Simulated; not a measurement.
**Sr$_{2}$NCl: levels along high-symmetry lines**

```
Sr N Cl
1.0
     1.94430    1.12254    6.96590
    -1.94430    1.12254    6.96590
     0.00000   -2.24508    6.96590
Sr N Cl
2 1 1
Direct
  0.23080 0.23080 0.23080
  0.76920 0.76920 0.76920
  0.50000 0.50000 0.50000
  0.00000 0.00000 0.00000
```

Atoms are numbered in the order listed.

The cell is COD entry 1528370, as deposited and not checked against the literature; nothing was relaxed.

The calculation used DFT, PBEsol, all-electron LAPW, scalar-relativistic.

The runs use a Γ-centred 9×9×9 k mesh, Fermi–Dirac smearing of 0.02 eV, basis error target 1 meV/atom, no spin polarisation.

Points in fractions of the reciprocal vectors of this cell: Γ (0, 0, 0), T (0.5, 0.5, 0.5), H2 (0.816, 0.184, 0.5), H0 (0.5, -0.184, 0.184), L (0.5, 0, 0), S0 (0.342, -0.342, 0), S2 (0.658, 0, 0.342), F (0.5, 0, 0.5). The path runs Γ–T–H2–H0–L–Γ–S0–S2–F. Energies are in eV from the top of the valence band; (×n) counts levels within 4 meV of each other, which need not be degenerate by symmetry.

Task: List the levels at F between -14 and 5.5 eV.

Result: -10.17, -5.33, -4.68, -4.15, -0.80, -0.02, 0.00, 1.78, 3.97, 5.23, 5.40.

Task: List the levels at Γ between -14 and 5.5 eV.

Result: -10.34, -5.00, -3.83 (×2), -0.90, -0.17 (×2), 1.96, 3.50, 4.28 (×2), 5.11.

Task: List the levels at S2 between -14 and 5.5 eV.

Result: -10.15, -4.90, -4.83, -4.64, -0.46, -0.42, -0.06, 3.49, 3.71, 4.44, 4.85.

Task: What is the band gap?

Result: 1.78 eV, direct at F (0.5, 0, 0.5).

Time and hardware: the run behind this (4 atoms in its input) took 1.9 min on one thread of Arm Neoverse V1, with a peak memory of 0.66 GiB. Command: `dft run input.yaml --threads 1 --pin off --max-ram 4096MiB --backend cpu --events-out ev --progress --plain --runs-dir out`. The host was shared with other jobs. The program was a development build.
